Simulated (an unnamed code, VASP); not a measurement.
**Cross-check of MoS2 between VASP and the unnamed code**

Wanted: the spread between two codes on one cell, functional and k mesh.

Program: the unnamed code. Level of theory: plane waves, with VASP 6.6.1 beside it; single point at PBEsol, single point at LDA and single point at PBEsol, spin-orbit coupling. Results are calculated unless marked as measured.

### 1. Set-up

The cell holds 3 atoms: 2 S and 1 Mo. Its edges and angles: a = 3.169 Å, b = 3.169 Å, c = 18.130 Å, α = 90.0°, β = 90.0°, γ = 120.0°. It derives from MoS2. As first built, before any earlier steps moved the atoms (in the runner's words): kind sheets cut from a layered crystal; sheets 1. Vacuum lies along c.

### 2. VASP: single point, PBEsol

A single point gives forces, pressure and levels at one fixed geometry, so differences don't come from the geometry; what else differs is listed under the comparison.

Lines of VASP's logs that name or quote its potential files are left out.

The input, INCAR:

```
SYSTEM = MoS2
PREC = Normal
ENCUT = 350
EDIFF = 1E-06
NELM = 120
ISMEAR = 0
SIGMA = 0.4
LREAL = .FALSE.
ALGO = Normal
GGA = PS
NBANDS = 15
LORBIT = 11
LWAVE = .FALSE.
LCHARG = .FALSE.
KPAR = 4
IDIPOL = 3
LDIPOL = .TRUE.
DIPOL = 0.5 0.5 0.5
LVHAR = .TRUE.
LVACPOTAV = .TRUE.
```

The input, POSCAR:

```
MoS2
1.0
    3.1690000000      0.0000000000      0.0000000000
   -1.5845000000      2.7444345050      0.0000000000
    0.0000000000      0.0000000000     18.1302960000
S Mo
2 1
Direct
    0.6666666670      0.3333333330      0.5863277690
    0.6666666670      0.3333333330      0.4136722310
    0.3333333330      0.6666666670      0.5000000000
```

The input, KPOINTS:

```
Automatic mesh
0
Gamma
9 9 1
0 0 0
```

PAW data sets: S and Mo (PBE family, release 64).

On the command line:

```console
$ mpirun -np 4 vasp_std
```

Numbers of over 12 decimals in the logs are rounded to 6 here.

The log of the run:

```text
[banner, memory and clock lines left out]
running    4 mpi-ranks, on    1 nodes
 distrk:  each k-point on    1 cores,    4 groups
 distr:  one band on    1 cores,    1 groups

 POSCAR found type information on POSCAR S Mo
 POSCAR found :  2 types and       3 ions
|                                                                             |
|               ----> ADVICE to this user running VASP <----                  |
|                                                                             |
|     You enforced a specific xc type in the INCAR file but a different       |
|     [... a line on the potential file left out ...]
|     I HOPE YOU KNOW WHAT YOU ARE DOING!                                     |
|                                                                             |

 LDA part: xc-table for (Slater+PW92), standard interpolation
 POSCAR, INCAR and KPOINTS ok, starting setup
 FFT: planning ... GRIDC
 FFT: planning ... GRID_SOFT
 FFT: planning ... GRID
 WAVECAR not read
 entering main loop
       N       E                     dE             d eps       ncg     rms          rms(c)
DAV:   1     0.105832806606E+03    0.10583E+03   -0.53193E+03   360   0.669E+02
DAV:   2    -0.146580984665E+02   -0.12049E+03   -0.11447E+03   553   0.167E+02
DAV:   3    -0.247427029479E+02   -0.10085E+02   -0.99653E+01   493   0.578E+01
DAV:   4    -0.249265482823E+02   -0.18385E+00   -0.18324E+00   480   0.938E+00
DAV:   5    -0.249319005150E+02   -0.53522E-02   -0.53448E-02   493   0.151E+00    0.259E+01
DAV:   6    -0.237699477224E+02    0.11620E+01   -0.46108E+00   423   0.161E+01    0.871E+00
DAV:   7    -0.235978433776E+02    0.17210E+00   -0.24339E+00   438   0.136E+01    0.727E+00
DAV:   8    -0.233640302545E+02    0.23381E+00   -0.35227E-01   451   0.536E+00    0.142E+00
DAV:   9    -0.233639796220E+02    0.50632E-04   -0.61599E-02   486   0.170E+00    0.542E-01
DAV:  10    -0.233608494641E+02    0.31302E-02   -0.90361E-03   493   0.798E-01    0.122E-01
DAV:  11    -0.233606906394E+02    0.15882E-03   -0.85358E-04   472   0.266E-01    0.920E-02
DAV:  12    -0.233606462795E+02    0.44360E-04   -0.26894E-04   486   0.119E-01    0.610E-02
DAV:  13    -0.233605850946E+02    0.61185E-04   -0.34292E-04   479   0.104E-01    0.674E-02
DAV:  14    -0.233607129921E+02   -0.12790E-03   -0.66300E-05   423   0.720E-02    0.354E-02
DAV:  15    -0.233607857432E+02   -0.72751E-04   -0.23242E-05   451   0.316E-02    0.964E-03
DAV:  16    -0.233608336972E+02   -0.47954E-04   -0.91375E-06   430   0.138E-02    0.409E-03
DAV:  17    -0.233608582000E+02   -0.24503E-04   -0.48022E-06   455   0.795E-03    0.196E-03
DAV:  18    -0.233608814890E+02   -0.23289E-04   -0.63265E-07   408   0.355E-03    0.293E-03
DAV:  19    -0.233609092783E+02   -0.27789E-04   -0.20655E-06   403   0.602E-03    0.174E-03
DAV:  20    -0.233609158681E+02   -0.65898E-05   -0.30927E-07   377   0.297E-03    0.672E-04
DAV:  21    -0.233609179365E+02   -0.20683E-05   -0.11798E-07   355   0.152E-03    0.639E-04
DAV:  22    -0.233609184169E+02   -0.48044E-06   -0.24684E-08   362   0.810E-04
|                                                                             |
|           W    W    AA    RRRRR   N    N  II  N    N   GGGG   !!!           |
|           W    W   A  A   R    R  NN   N  II  NN   N  G    G  !!!           |
|           W    W  A    A  R    R  N N  N  II  N N  N  G       !!!           |
|           W WW W  AAAAAA  RRRRR   N  N N  II  N  N N  G  GGG   !            |
|           WW  WW  A    A  R   R   N   NN  II  N   NN  G    G                |
|           W    W  A    A  R    R  N    N  II  N    N   GGGG   !!!           |
|                                                                             |
|     Did not find any points to average over, which means that no vacuum     |
|     field-free region was found. Please increase the size of  your cell     |
|     in the dimension of the dipole correction to obtain accurate            |
|     workfunction values.                                                    |
|                                                                             |

   1 F= -.23360918E+02 E0= -.23360832E+02  d E =-.172070E-03
```

Parts of OUTCAR (step 2):

```text
ion  position               nearest neighbor table
   1  0.667  0.333  0.586-   3 2.41   3 2.41   3 2.41
   2  0.667  0.333  0.414-   3 2.41   3 2.41   3 2.41
   3  0.333  0.667  0.500-   1 2.41   2 2.41   1 2.41   2 2.41   1 2.41   2 2.41

  LATTYP: Found a hexagonal cell.
 ALAT       =     3.1690000000
 C/A-ratio  =     5.7211410540

 Subroutine GETGRP returns: Found 12 space group operations
 (whereof 12 operations were pure point group operations)

The static configuration has the point symmetry D_3h.

 Found     12 irreducible k-points:

   k-points           NKPTS =     12   k-points in BZ     NKDIM =     12   number of bands    NBANDS=     15

   dimension x,y,z NGX =    16 NGY =   16 NGZ =   84
   dimension x,y,z NGXF=    32 NGYF=   32 NGZF=  168

   ENCUT  =  350.0 eV  25.72 Ry    5.07 a.u.   4.83  4.83 27.66*2*pi/ulx,y,z

   NELECT =      18.0000    total number of electrons

 k-points in reciprocal lattice and weights: Automatic mesh
   0.00000000  0.00000000  0.00000000       0.012
   0.11111111 -0.00000000  0.00000000       0.074
   0.22222222 -0.00000000  0.00000000       0.074
   0.33333333  0.00000000  0.00000000       0.074
   0.44444444 -0.00000000  0.00000000       0.074
   0.11111111  0.11111111  0.00000000       0.074
   0.22222222  0.11111111  0.00000000       0.148
   0.33333333  0.11111111  0.00000000       0.148
   0.44444444  0.11111111  0.00000000       0.074
   0.22222222  0.22222222  0.00000000       0.074
   0.33333333  0.22222222  0.00000000       0.148
   0.33333333  0.33333333  0.00000000       0.025

 dipolmoment           0.000000      0.000000      0.000000 electrons x Angstroem

 average (electrostatic) potential at core
       1 -93.4577       2 -93.4577       3 -45.3452

 E-fermi :  -1.3392

 k-point     1 :       0.0000    0.0000    0.0000
  band No.  band energies     occupation
    ...
      5      -4.8053      2.00000
      6      -3.9951      2.00000
      7      -3.6700      2.00000
      8      -3.6700      2.00000
      9      -2.2688      1.99899
     10       0.6198      0.00000
     11       0.6198      0.00000
     12       0.8569      0.00000
     13       0.8569      0.00000
     14       3.2526      0.00000
    ...

 k-point     2 :       0.1111   -0.0000    0.0000
  band No.  band energies     occupation
    ...
      5      -4.6847      2.00000
      6      -4.6108      2.00000
      7      -3.9524      2.00000
      8      -3.2795      2.00000
      9      -2.3645      1.99971
     10       0.3961      0.00000
     11       0.4068      0.00000
     12       0.6559      0.00000
     13       0.9180      0.00000
     14       3.5496      0.00000
    ...

 k-point     3 :       0.2222   -0.0000    0.0000
  band No.  band energies     occupation
    ...
      5      -5.5753      2.00000
      6      -4.5281      2.00000
      7      -4.1030      2.00000
      8      -3.4239      2.00000
      9      -2.8195      2.00000
     10      -0.0386      0.00000
     11       0.2665      0.00000
     12       0.5685      0.00000
     13       1.4847      0.00000
     14       4.2364      0.00000
    ...

  Total       -1.1867810     -1.1867810     -0.9253368      0.0000000      0.0000000     -0.0000000
  in kB      -12.0587187    -12.0587187     -9.4022204      0.0000000      0.0000000     -0.0000000
  external PRESSURE =     -11.1732193 kB  Pullay stress =       0.0000000 kB

  energy-cutoff  :      350.00
  volume of cell :      157.68
      direct lattice vectors                 reciprocal lattice vectors
     3.169000000  0.000000000  0.000000000     0.315556958  0.182186895  0.000000000
    -1.584500000  2.744434505  0.000000000     0.000000000  0.364373789  0.000000000
     0.000000000  0.000000000 18.130296000     0.000000000  0.000000000  0.055156298

 POSITION                                       TOTAL-FORCE (eV/Angst)
 -----------------------------------------------------------------------------------
      1.58450      0.91481     10.63030        -0.000000      0.000000     -0.274385
      1.58450      0.91481      7.50000        -0.000000      0.000000      0.274385
     -0.00000      1.82962      9.06515         0.000000     -0.000000      0.000000
 -----------------------------------------------------------------------------------
    total drift:                               -0.000002      0.000001      0.000000

  FREE ENERGIE OF THE ION-ELECTRON SYSTEM (eV)
  ---------------------------------------------------
  free  energy   TOTEN  =       -23.3609184169 eV

  energy  without entropy=      -23.3607463466  energy(sigma->0) =      -23.36083238

 vacuum level on the upper side and lower side of the slab         3.744         3.744

 total charge
# of ion       s       p       d       tot
------------------------------------------
    1        1.358   2.313   0.000   3.671
    2        1.358   2.313   0.000   3.671
    3        0.417   0.608   4.421   5.446
--------------------------------------------------
tot          3.132   5.234   4.421  12.788

[... 3 further parts left out ...]
```

This run has no spin polarisation, so a moment on Mo, if there is one, isn't seen. The data set Mo keeps the semicore shell frozen, which is cheaper and a little less accurate.

### 3. The unnamed code: single point, PBEsol

The unnamed code runs on its default PAW (the set named soft_2) files.

The same cell, functional, mesh and smearing now go to the unnamed code, which takes its cutoff from its data sets.

The input, input.yaml:

```yaml
crystal:
  lattice:
    - [3.169, 0.0, 0.0]
    - [-1.5845, 2.744434505, 0.0]
    - [0.0, 0.0, 18.130296]
  atoms:
    - { symbol: S, position: [0.666666667, 0.333333333, 0.586327769] }
    - { symbol: S, position: [0.666666667, 0.333333333, 0.413672231] }
    - { symbol: Mo, position: [0.333333333, 0.666666667, 0.5] }
hamiltonian:
  xc: pbesol
  pseudopotentials: { kind: paw }
kpoints:
  mp_grid: { grid: [9, 9, 1] }
scf:
  occupations: { method: gaussian, width: 0.4 }
  n_extra_bands: 4
efield:
  axis: 3
  dipole_correction: true
  ramp_width: 0.04
output:
  forces: true
  eigenvalues: true
```

On the command line:

```console
$ dft run input.yaml --threads 2 --pin off --max-ram 4608MiB --backend cpu --events-out ev --progress --plain --runs-dir out
```

The log of the run:

```text
scf.n_extra_bands = 4 over 13 filled bands (N_el = 26.0): the run solves 17 bands
Engine: dft, x86_64-unknown-linux-gnu
Pseudopotentials: kind: paw
Pseudopotential: S, paw, valence charge 6, recommended cutoff 420 eV (normal), S.paw
Pseudopotential: Mo, paw, valence charge 14, recommended cutoff 420 eV (normal), Mo.paw
Functional definition: PBEsol
  exchange = pbesol_x
  correlation = pbesol_c
Crystal: 3 atoms, lattice volume = 157.681 Å³
Basis set: ecut = 420 eV, 3061 PW (Γ), exchange–correlation on 48×48×250 points (8 copies of the dense FFT grid, shifted against one another)
Bands: 17, of which v1, the nominal top of the filled ones, is band 13 counted from 1 (12 counted from 0)
Symmetry: 6 space group operations
k-points: 12 of 81 (time reversal used)
Non-local potential: S, projectors of the file, l = 0: 2, l = 1: 2, l = 2: 2
Non-local potential: Mo, projectors of the file, l = 0: 3, l = 1: 2, l = 2: 2, l = 3: 1
PAW form: soft (Blöchl's): semilocal exchange-correlation on the pseudo side does not see the compensation charge
PAW frozen core: S, regenerated for the run's functional, and the local potential with it (the file was generated under x = pbe(κ = 0.804, μ = 0.219515), c = pbe(β = 0.066725))
PAW frozen core: Mo, regenerated for the run's functional, and the local potential with it (the file was generated under x = pbe(κ = 0.804, μ = 0.219515), c = pbe(β = 0.066725))
PAW one-centre angular grid: S, 110 points (default); XC on 64 Gauss nodes
PAW one-centre angular grid: Mo, 590 points (default); XC on 64 Gauss nodes
Initial density: superposition of atomic densities (neutral atoms: chi_scale 0, normalization atom), corrected by the library's trained network
Initial wavefunctions: pseudopotential atomic-orbital guess
Functional: x = pbesol(κ = 0.804, μ = 0.123457), c = pbesol(β = 0.046)
SCF iter   1: F=—  HF=-6670.126570 eV  |F-HF|=—  |Δ(HF+E_count)|=         —  Δρ=4.17e-3  dr2=3.34e-2  ethr=1.77e-3  p=0.000 e·Å  D=3.34e-14 V/Å  ΔV_dip=-0.00 eV  dr2_dipole=8.37e-9  V_vac-E_F(+/−)=5.30/5.30 eV  ⟨swp⟩=8.3  Hψ=1414  notcnv=0
efield: sawtooth ramp at fractional position 0.9800 (placed from the atoms, in the widest stretch of the axis that holds none; the zero of the levels goes with the place), width 0.0400; the density the first Hamiltonian is built on has a dipole p = 0.000 e·Å; the dipole correction subtracts the counter field D = 3.34e-14 V/Å, which shifts the + side's vacuum level by -0.00 eV against the − side's; the planar-averaged density in the ramp window peaks in size at 5.4e-5 e/Å³
preconditioner: auto → none  [insulator: Δε(μ)=1.719 eV  Ē_g=8.049 eV  σ=0.400 eV  W_gap=1.00  n_scr=10 (ndim 8)  ℏωp=12.5 eV  f_vac=0.632  D(μ)=0.00/eV (n_scr^D=0)  ε∞_Penn≈3.4]
SCF iter   2: F=—  HF=-6670.145691 eV  |F-HF|=—  |Δ(HF+E_count)|=   1.91e-2  Δρ=5.32e-3  dr2=1.35e-1  ethr=1.28e-4  p=-0.000 e·Å  D=-6.93e-5 V/Å  ΔV_dip=0.00 eV  dr2_dipole=2.64e-7  V_vac-E_F(+/−)=4.90/4.90 eV  ⟨swp⟩=2.1  Hψ=394  notcnv=0
SCF iter   3: F=—  HF=-6670.128558 eV  |F-HF|=—  |Δ(HF+E_count)|=   1.71e-2  Δρ=1.73e-3  dr2=6.23e-3  ethr=1.28e-4  p=0.000 e·Å  D=6.76e-5 V/Å  ΔV_dip=-0.00 eV  dr2_dipole=2.52e-7  V_vac-E_F(+/−)=5.20/5.20 eV  ⟨swp⟩=2.0  Hψ=287  notcnv=0
SCF iter   4: F=—  HF=-6670.129384 eV  |F-HF|=—  |Δ(HF+E_count)|=   8.27e-4  Δρ=4.57e-4  dr2=1.47e-4  ethr=2.39e-5  p=-0.000 e·Å  D=-3.43e-4 V/Å  ΔV_dip=0.01 eV  dr2_dipole=6.24e-6  V_vac-E_F(+/−)=5.12/5.11 eV  ⟨swp⟩=2.1  Hψ=284  notcnv=0
SCF iter   5: F=—  HF=-6670.129748 eV  |F-HF|=—  |Δ(HF+E_count)|=   3.63e-4  Δρ=3.37e-4  dr2=1.84e-3  ethr=5.64e-7  p=0.003 e·Å  D=3.18e-3 V/Å  ΔV_dip=-0.06 eV  dr2_dipole=5.54e-4  V_vac-E_F(+/−)=5.07/5.13 eV  ⟨swp⟩=3.5  Hψ=402  notcnv=0
SCF iter   6: F=—  HF=-6670.129541 eV  |F-HF|=—  |Δ(HF+E_count)|=   2.07e-4  Δρ=2.32e-5  dr2=2.45e-6  ethr=5.64e-7  p=0.000 e·Å  D=9.78e-5 V/Å  ΔV_dip=-0.00 eV  dr2_dipole=5.74e-7  V_vac-E_F(+/−)=5.09/5.10 eV  ⟨swp⟩=2.1  Hψ=285  notcnv=0
SCF iter   7: F=—  HF=-6670.129405 eV  |F-HF|=—  |Δ(HF+E_count)|=   1.36e-4  Δρ=7.69e-6  dr2=8.90e-8  ethr=3.85e-10  p=0.000 e·Å  D=1.38e-5 V/Å  ΔV_dip=-0.00 eV  dr2_dipole=2.37e-12  V_vac-E_F(+/−)=5.10/5.10 eV  ⟨swp⟩=7.4  Hψ=1423  notcnv=0
SCF iter   8: F=-6670.129405 eV  HF=-6670.129405 eV  |F-HF|=3.02e-9  |Δ(HF+E_count)|=   2.04e-8  Δρ=2.52e-6  dr2=1.63e-8  ethr=3.42e-10  p=-0.000 e·Å  D=-1.26e-5 V/Å  ΔV_dip=0.00 eV  dr2_dipole=2.83e-10  V_vac-E_F(+/−)=5.10/5.10 eV  ⟨swp⟩=3.8  Hψ=884  notcnv=0
SCF 1 converged in 8 iterations: F = -6670.129405 eV  dr2 = 1.63e-8
  greatest PAW one-centre occupation: 0.999 electrons in one spin orbital (limit 2), on the Mo atom at site 2 (counted from 0), in its partial waves of l = 0
SCF converged after 8 iterations
Free energy (F): -6670.129405 eV
Harris-Foulkes:  -6670.129405 eV  (|F-HF|=3.02e-9)
Internal energy: -6670.129225 eV  (E = F + TS)
E sigma→0 (E₀):  -6670.129315 eV
Entropy (-TS):   -0.000179 eV (-0.060 meV/atom)
Fermi energy:    0.382044 eV
Dipole field:    D = 0.000013 V/Å  (p = 0.000011 e·Å, saw-weighted, corrected)
Work function:   Φ+ = 5.0959 eV   Φ− = 5.0962 eV
Levels:          The Fermi level and band energies are counted from a zero that moves with the ramp; work functions are not
--- Per-component energies (eV) ---
  E_band       = -433.859315
  E_kinetic    = 654.687070
  E_local      = -14011.249156  (includes V_loc(G=0)·N_el)
  E_nonlocal   = 201.263865
  E_hartree    = 6639.789807
  E_xc         = -374.943124
  E_vxc        = -403.567625  (∫ρ·V_xc dr)
  E_paw        = -4311.788610  (= ΣΔE_a)
  E_vpaw       = -154.579151  (= ΣTr[D̂ρ^β])
  E_aug_tail   = 0.000038  (compensation charges beyond the density's cutoff)
  E_efield     = 0.000000  (sawtooth field / dipole correction)
  E_vefield    = 0.000000  (∫n·V_field dr)
  E_ewald      = 4531.777686
  E_core_change = 0.333198  (= ΣΔE_core)
  E_smearing   = -0.000179  (= −TS)
  E_closure    = 0.000000  (closes the sum)
  Σ components = -6670.129405   (vs F -6670.129405, Δ=0.00e0)
--- Forces (eV/Å), atoms counted from 1 ---
  atom   1  S     -0.00000000    -0.00000000    -0.31292563
  atom   2  S      0.00000000    -0.00000000     0.31289885
  atom   3  Mo    -0.00000000    -0.00000000    -0.00004268
  max |Σ_I F_I| component: 6.95e-5 eV/Å
--- Band table (eV; the first three rows and the last of 12) ---
  k-point 0: bands = [... 9 lower, -2.2936, -1.9609, -1.9609, -0.5323, 2.3111, 2.3111, 2.5694, 2.5694]
  k-point 1: bands = [... 9 lower, -2.8907, -2.2429, -1.5691, -0.6284, 2.1088, 2.1091, 2.3674, 2.6181]
  k-point 2: bands = [... 9 lower, -2.8158, -2.3879, -1.7086, -1.0879, 1.6795, 1.9820, 2.2824, 3.2043]
  k-point 11: bands = [... 9 lower, -4.0304, -3.3951, -2.6431, -0.5033, 1.2244, 2.5339, 3.0968, 4.4418]
```

It took 1.7 s on 2 threads of Intel Xeon Platinum 8375C at 2.90GHz (Ice Lake), shared host; peak memory 0.49 GiB; 3.3 s of CPU time.

Reading the cycles: dr2 is the Hartree energy of the density residual (eV), the measure of convergence; HF is the Harris–Foulkes estimate of the energy, which meets the free energy F at convergence.

### 4. Differences

Known differences besides the potentials themselves: the data sets hold 26 valence electrons in the unnamed code (default PAW (the set named soft_2) files) and 18 in VASP; the cutoff is 420 eV in the unnamed code and 350 eV in VASP (PREC = Normal); the unnamed code makes its cores anew for this functional, VASP keeps those of its PBE data sets; VASP leaves aspherical gradient terms in its spheres out (LASPH is not set), the unnamed code keeps them. Total energies have different zeros and are not compared.

The two programs side by side:

```csv
quantity,unnamed code,VASP,difference
gap on the k mesh (eV),1.728,1.728,0.000
```

Forces (eV/Å; atoms numbered as in POSCAR):

```csv
atom,"unnamed code x, y, z","VASP x, y, z"
S1,"0.000, 0.000, -0.313","0.000, 0.000, -0.274"
S2,"0.000, 0.000, 0.313","0.000, 0.000, 0.274"
Mo3,"0.000, 0.000, 0.000","0.000, 0.000, 0.000"
```

The forces differ by 18 meV/Å r.m.s., which is 14.0 % of the r.m.s. force of 0.13 eV/Å (both taken over all components). A gap on the mesh is an upper bound, since the band edges may lie between its points.

### 5. Other set-ups

Further runs change the set-up of one program: the unnamed code's method, potentials or start, or VASP's data sets, cutoff or form of LDA. The table gives the unnamed code less VASP for each quantity, since a change that brings one quantity closer may part another.

```csv
run,r.m.s. force difference (meV/Å),gap on the k mesh (eV)
as above,18,-3.6e-4
cores kept as stored,15,-8.0e-5
The unnamed code's larger PAW set (cutoff 640 eV),18,8.5e-4
norm-conserving potentials (cutoff 1088 eV),14,0.0015
```

Wall times of the further runs, in the table's order: the unnamed code 1.6 s, the unnamed code 4.1 s and the unnamed code 7.7 s, on 2 threads of Intel Xeon Platinum 8375C at 2.90GHz (Ice Lake), shared host.

(Part 1 of 2 ends here.)

[Lines on the potential files, build, host, timing and source positions are cut from VASP's logs without a mark.]

[Logs are printed without paths, hosts, clocks, repeated set-up lines and the standing remarks that a program may print on its own settings, such as how far it seeks lower states.]

[Hosts, paths, dates, database ids (printed as entryN), source tags and the programs' standing remarks are cut or masked in the printed files.]
